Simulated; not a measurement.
Set up this calculation, as the native input.

* Task: single point
* Functional: PBEsol
* Potentials or basis: built-in PAW
* Cutoff: 420 eV (not typed: the program's choice for these potentials)
* k mesh: 10 × 10 × 5
* Occupations: fermi-dirac, width 0.05 eV
* Spin: no spin polarisation

CuO (Tenorite):

```
Cu O
1.0
     2.34465   -1.71340    0.00000
     2.34465    1.71340    0.00000
    -0.86055    0.00000    5.05944
Cu O
2 2
Direct
  0.50570 0.99000 0.49524
  0.01154 0.50101 0.99728
  0.40012 0.57752 0.76099
  0.57635 0.41408 0.25814
```

The cell isn't the ideal one: atoms moved at random, drawn with an rms of 0.05 Å.

These files were run (other wordings do the same):

input.yaml

```yaml
crystal:
  lattice:
    - [2.34465, -1.7134, 0.0]
    - [2.34465, 1.7134, 0.0]
    - [-0.8605543552, 0.0, 5.0594363927]
  atoms:
    - { symbol: Cu, position: [0.505702, -0.009996, 0.495236] }
    - { symbol: Cu, position: [0.011543, 0.501015, -0.002723] }
    - { symbol: O, position: [0.400118, 0.577525, 0.760988] }
    - { symbol: O, position: [0.576347, 0.414077, 0.25814] }
hamiltonian:
  xc: pbesol
  pseudopotentials: { kind: paw }
kpoints:
  mp_grid: { grid: [10, 10, 5] }
scf:
  occupations: { method: fermi_dirac, width: 0.05 }
output:
  forces: true
  stress: true
  eigenvalues: true
```

Potentials or basis: built-in PAW.

Run with:

```bash
$ dft run input.yaml --threads 2 --pin off --max-ram 5632MiB --backend cpu --events-out ev --progress --plain --runs-dir out
```

Results of the run:

```yaml
Pressure: -1.9 GPa
Largest_force: 1.552 eV/Å
Band_gap_on_the_k_mesh: none (metal or under the smearing width)
```

Caveat: the pressure holds a Pulay correction of +0.7 GPa for the finite cutoff; the run has no spin polarisation; semilocal functionals often make such compounds metallic where correlation or magnetic order opens a gap, which also shifts bond lengths; the PAW data sets come from PBE, with cores solved anew for the run's functional, which leaves a small shift of forces and pressure.

Wall time 6.9 s on 2 threads of Intel(R) Xeon(R) 6975P-C (Granite Rapids), on a shared host, peak memory 0.52 GiB.
